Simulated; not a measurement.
Write the native input for the program that does the following.

```yaml
Task: relaxation of cell and atoms
Functional: PBE
Potentials_or_basis: built-in PAW
Cutoff: "420 eV (not typed: the program's choice for these potentials)"
k_mesh: 10 × 10 × 2
Occupations: fermi-dirac, width 0.05 eV
Spin: no spin polarisation
```

Crystal: Ti2AlC.

```
CELL_PARAMETERS angstrom
3.05745 0.00000 0.00000
-1.52872 2.64783 0.00000
0.00000 0.00000 13.68598
ATOMIC_POSITIONS crystal
Ti 0.33333 0.66667 0.41599
Ti 0.66667 0.33333 0.91599
Ti 0.66667 0.33333 0.58401
Ti 0.33333 0.66667 0.08401
Al 0.66667 0.33333 0.25000
Al 0.33333 0.66667 0.75000
C 0.00000 0.00000 0.50000
C 0.00000 0.00000 0.00000
```

The cell comes from a database or a generator and needn't be the stable form of this composition.

These files were run (other wordings do the same):

input.yaml

```yaml
crystal:
  lattice:
    - [3.0574483753, 0.0, 0.0]
    - [-1.5287241877, 2.6478279638, 0.0]
    - [0.0, 0.0, 13.68598019]
  atoms:
    - { symbol: Ti, position: [0.3333333333, 0.6666666667, 0.41598689] }
    - { symbol: Ti, position: [0.6666666667, 0.3333333333, 0.91598689] }
    - { symbol: Ti, position: [0.6666666667, 0.3333333333, 0.58401311] }
    - { symbol: Ti, position: [0.3333333333, 0.6666666667, 0.08401311] }
    - { symbol: Al, position: [0.6666666667, 0.3333333333, 0.25] }
    - { symbol: Al, position: [0.3333333333, 0.6666666667, 0.75] }
    - { symbol: C, position: [0.0, 0.0, 0.5] }
    - { symbol: C, position: [0.0, 0.0, 0.0] }
hamiltonian:
  xc: pbe
  pseudopotentials: { kind: paw }
kpoints:
  mp_grid: { grid: [10, 10, 2] }
scf:
  occupations: { method: fermi_dirac, width: 0.05 }
output:
  forces: true
  stress: true
  eigenvalues: true
relax:
  f_tol: 0.01
  max_steps: 40
  cell: { stress_tol: 0.05 }
```

Potentials or basis: built-in PAW.

Run with:

```bash
$ dft run input.yaml --threads 4 --pin off --max-ram 11264MiB --backend cpu --events-out ev --progress --plain --runs-dir out
```

Results of the run:

```yaml
Relaxed_volume: 13.99 Å³/atom
Relaxed_cell: a = 3.065 Å, b = 3.065 Å, c = 13.749 Å, α = 90.00°, β = 90.00°, γ = 120.00°
Space_group_after_relaxing_to_0.05_Å: P6_3/mmc (No. 194)
Energy_gained_by_relaxing: 0.7 meV/atom
Ionic_steps: 4
Pressure_after_relaxing: 0.0 GPa
Largest_force_after_relaxing: 0.006 eV/Å
Band_gap_on_the_k_mesh: none (metal or under the smearing width)
```

Caveat: the plane-wave basis is chosen anew once the cell has moved, so the energies of steps on either side of that aren't comparable.

It took 7 s on 4 threads of Arm Neoverse V2, on a shared host, peak memory 0.52 GiB.
